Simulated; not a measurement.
Geometry optimisation: input, command and trajectory.

```yaml
crystal:
  lattice:
    - [4.4693838593, 0.0, 0.0]
    - [-2.2346919297, 3.8705999614, 0.0]
    - [0.0, 0.0, 8.2323007237]
  atoms:
    - { symbol: Ca, position: [0.0, 0.0, 0.0] }
    - { symbol: Ca, position: [0.0, 0.0, 0.5] }
    - { symbol: Cu, position: [0.3333333333, 0.6666666667, 0.25] }
    - { symbol: Cu, position: [0.6666666667, 0.3333333333, 0.75] }
    - { symbol: Sb, position: [0.3333333333, 0.6666666667, 0.75] }
    - { symbol: Sb, position: [0.6666666667, 0.3333333333, 0.25] }
basis:
  ecutwfc: 420
kpoints:
  mp_grid: { grid: [9, 9, 6] }
hamiltonian:
  xc: pbe
  dispersion: d3bj
scf:
  occupations: { method: gaussian, width: 0.1 }
output:
  forces: true
  stress: true
  eigenvalues: true
relax:
  adjacent_minimum: "off"
  f_tol: 0.005
  max_steps: 50
  cell: { stress_tol: 0.05 }
```

```bash
dft run input.yaml --threads 1 --pin off --max-ram 2560MiB --backend cpu --events-out ev --progress --plain --runs-dir out
```

All numbers below come from an electronic-structure code, DFT PBE+D3(BJ), scalar-relativistic, plane waves, PAW.

Of 5 frames 5 are shown, positions in Å and forces in eV/Å; the SCF threshold varies from step to step. Steps run on the plane waves of an earlier cell, with a Pulay correction in the pressure. The basis is chosen afresh for the last frame, the zero of the energies, and at times for earlier ones too; energy and pressure step there, also at an unchanged geometry.

```xyz
6
Lattice="4.4694 0.0000 0.0000 -2.2347 3.8706 0.0000 0.0000 0.0000 8.2323" Properties=species:S:1:pos:R:3:forces:R:3 pbc="T T T" step=1 free_energy_over_end_meV_per_atom=13.64 pressure_GPa=-2.92
Ca    0.0000    0.0000    0.0000    0.0000    0.0000    0.0000
Ca    0.0000    0.0000    4.1162    0.0000    0.0000    0.0000
Cu    0.0000    2.5804    2.0581    0.0000    0.0000    0.0000
Cu    2.2347    1.2902    6.1742    0.0000    0.0000    0.0000
Sb    0.0000    2.5804    6.1742    0.0000    0.0000    0.0000
Sb    2.2347    1.2902    2.0581    0.0000    0.0000    0.0000
6
Lattice="4.4056 0.0000 0.0000 -2.2028 3.8153 0.0000 0.0000 0.0000 7.9345" Properties=species:S:1:pos:R:3:forces:R:3 pbc="T T T" step=2 free_energy_over_end_meV_per_atom=-0.05 pressure_GPa=0.41
Ca    0.0000    0.0000    0.0000    0.0000    0.0000    0.0000
Ca    0.0000    0.0000    3.9672    0.0000    0.0000    0.0000
Cu    0.0000    2.5436    1.9836    0.0000    0.0000    0.0000
Cu    2.2028    1.2718    5.9509    0.0000    0.0000    0.0000
Sb    0.0000    2.5436    5.9509    0.0000    0.0000    0.0000
Sb    2.2028    1.2718    1.9836    0.0000    0.0000    0.0000
6
Lattice="4.4203 0.0000 0.0000 -2.2101 3.8281 0.0000 0.0000 0.0000 7.9134" Properties=species:S:1:pos:R:3:forces:R:3 pbc="T T T" step=3 free_energy_over_end_meV_per_atom=-0.35 pressure_GPa=0.00
Ca    0.0000    0.0000    0.0000    0.0000    0.0000    0.0000
Ca    0.0000    0.0000    3.9567    0.0000    0.0000    0.0000
Cu    0.0000    2.5520    1.9784    0.0000    0.0000    0.0000
Cu    2.2101    1.2760    5.9351    0.0000    0.0000    0.0000
Sb    0.0000    2.5520    5.9351    0.0000    0.0000    0.0000
Sb    2.2101    1.2760    1.9784    0.0000    0.0000    0.0000
6
Lattice="4.4215 0.0000 0.0000 -2.2108 3.8292 0.0000 0.0000 0.0000 7.9038" Properties=species:S:1:pos:R:3:forces:R:3 pbc="T T T" step=4 free_energy_over_end_meV_per_atom=-0.36 pressure_GPa=0.00
Ca    0.0000    0.0000    0.0000    0.0000    0.0000    0.0000
Ca    0.0000    0.0000    3.9519    0.0000    0.0000    0.0000
Cu    0.0000    2.5528    1.9760    0.0000    0.0000    0.0000
Cu    2.2108    1.2764    5.9279    0.0000    0.0000    0.0000
Sb    0.0000    2.5528    5.9279    0.0000    0.0000    0.0000
Sb    2.2108    1.2764    1.9760    0.0000    0.0000    0.0000
6
Lattice="4.4215 0.0000 0.0000 -2.2108 3.8292 0.0000 0.0000 0.0000 7.9038" Properties=species:S:1:pos:R:3:forces:R:3 pbc="T T T" step=5 free_energy_over_end_meV_per_atom=0.00 pressure_GPa=0.01
Ca    0.0000    0.0000    0.0000    0.0000    0.0000    0.0000
Ca    0.0000    0.0000    3.9519    0.0000    0.0000    0.0000
Cu    0.0000    2.5528    1.9760    0.0000    0.0000    0.0000
Cu    2.2108    1.2764    5.9279    0.0000    0.0000    0.0000
Sb    0.0000    2.5528    5.9279    0.0000    0.0000    0.0000
Sb    2.2108    1.2764    1.9760    0.0000    0.0000    0.0000
```

The run took 2.1 min on 1 thread of Arm Neoverse V2, on a shared host, peak memory 0.57 GiB.